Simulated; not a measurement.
SiO$_{2}$: random displacements

Level of theory: DFT r2SCAN, scalar-relativistic, plane waves, PAW. Settings: plane waves to 500 eV, k-mesh 6×6×8 (Γ-centred), Gaussian smearing 0.05 eV. No spin polarisation. Energies are free energies at this smearing, counted from the undisturbed cell; pressure is positive in compression.

Zero of the scan (relaxed at this level; this rutile-type form isn't the usual structure):

```
Si O
1.0
     4.18541    0.00000    0.00000
     0.00000    4.18541    0.00000
     0.00000    0.00000    2.66874
Si O
2 4
Direct
  0.50000 0.50000 0.50000
  0.00000 0.00000 0.00000
  0.69389 0.69389 0.00000
  0.19389 0.80611 0.50000
  0.30611 0.30611 0.00000
  0.80611 0.19389 0.50000
```

The atoms are displaced (Å, in the unstrained cell):

```csv
atom,ux,uy,uz
Si1,0.131,0.074,0.083
Si2,-0.031,0.159,-0.082
O3,-0.116,-0.130,-0.060
O4,0.007,0.153,0.002
O5,-0.051,-0.086,0.012
O6,0.060,-0.170,0.046
```

Strain (Voigt, engineering shear): (-0.0207, 0.0387, 0.0119, 0.0093, 0.0832, 0.0492).

(1) What are the energy change, the stress and the forces?

Answers

(1) ΔE = 571.7 meV/atom; stress (xx, yy, zz, yz, xz, xy; compression positive) (31.34, 16.21, 29.81, 6.39, 1.13, -10.64) GPa; gap on the mesh 5.12 eV.
```csv
atom,Fx (eV/Å),Fy,Fz
Si1,-7.35,-3.78,-3.40
Si2,6.78,-3.77,4.21
O3,4.74,2.75,4.41
O4,2.24,-5.07,-0.51
O5,1.66,3.32,-0.84
O6,-8.07,6.56,-3.86
```

Cost: 1 run of about 0.27 core-minutes, on Intel Xeon 6975P-C (Granite Rapids) (shared hosts).